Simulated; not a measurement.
Two states of NiAgO₂

```
Ni Ag O
1.0
     0.00000    1.72243   12.43135
     2.98332    0.00000    0.00000
     0.00000   -1.72242    6.21567
Ni Ag O
2 2 4
Direct
  0.00000 0.50000 0.50000
  0.50000 0.00000 0.50000
  0.00000 0.00000 0.00000
  0.50000 0.50000 0.00000
  0.11550 0.00000 0.11550
  0.61550 0.50000 0.11550
  0.38450 0.50000 0.88450
  0.88450 0.00000 0.88450
```

Method: PBE; PAW, plane waves to 420 eV, 4×6×7 Γ-centred mesh, fermi-dirac occupations (width 0.1 eV), atoms fixed.

State A: Ni1 up, Ni2 down (collinear spin). State B: Ni1 up, Ni2 up (collinear spin).

Q: Compare the two self-consistent states.

A: They are level within 1 meV an atom.

```json
{"state": "A", "free energy (meV/atom)": "0.0", "largest moment in a small sphere (μB)": "0.66", "net moment (μB/cell)": "0.00", "gap on mesh (eV)": "metal", "pressure (GPa)": "-2.9", "largest force (eV/Å)": "0.28"}
{"state": "B", "free energy (meV/atom)": "0.5", "largest moment in a small sphere (μB)": "0.67", "net moment (μB/cell)": "1.74", "gap on mesh (eV)": "metal", "pressure (GPa)": "-2.8", "largest force (eV/Å)": "0.25"}
```

Origin: a database entry at a rescaled volume. Caveats: semilocal functionals often miss the gap of such magnets; the k mesh is coarse if the cell is a metal.

Time and hardware: of two timed runs behind this (inputs of 8 atoms), the shorter needed 2 min of wall time and the longer 2.5 min, on one thread (processor not recorded). The program was a development build.
